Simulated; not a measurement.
HgSe under changes of volume

One of the cells (24.506 Å³/atom); the others are scaled copies at fixed shape and fractional positions:

```xyz
2
Lattice="0.0000 2.9046 2.9046 2.9046 0.0000 2.9046 2.9046 2.9046 0.0000" Properties=species:S:1:pos:R:3 pbc="T T T"
Hg    0.0000    0.0000    0.0000
Se    2.9046    2.9046    2.9046
```

Measurements of this composition are mostly on another form, of space group No. 216.

```yaml
Program: an electronic-structure code
Functional: PBE
Potentials_or_basis: built-in PAW
Cutoff: "420 eV (not typed: the program's choice for these potentials)"
k_mesh: 8 × 8 × 8
Occupations: fermi-dirac, width 0.05 eV
Spin: no spin polarisation
```

```tsv
volume (Å³/atom)	energy over the lowest point (meV/atom)	pressure (GPa)
23.035	?	?
23.525	4.86	2.1
24.015	0.51	0.8
24.506	0.00	-0.4
24.996	2.87	-1.4
25.486	8.71	-2.4
25.976	17.20	-3.2
```

Q: What does the run at 23.035 Å³/atom give?

A: Energy over the lowest point 13.56 meV/atom; pressure 3.6 GPa.

Worked out: A Birch-Murnaghan fit of order 3 (a polynomial in V^(-2/3)) to the other rows has its minimum at 24.33 Å³/atom with B0 = V·E''(V) = 57 GPa and B' = 5.2. It gives 13.54 meV/atom at 23.035 Å³/atom, against the run's 13.56, and -dE/dV = 3.6 GPa, against 3.6.

Energies are extrapolated to zero smearing.

Time and hardware: 7 timed runs behind this (PBE single point; inputs of 2 atoms) took 1.1 to 1.3 s of wall time each (median 1.1 s), on 2 threads of Intel Xeon Platinum 8488C (Sapphire Rapids). Launch command: `dft run input.yaml --threads 2 --pin off --max-ram 5120MiB --backend cpu --events-out ev --progress --plain --runs-dir out`. The hosts were shared, and the program was a development build.
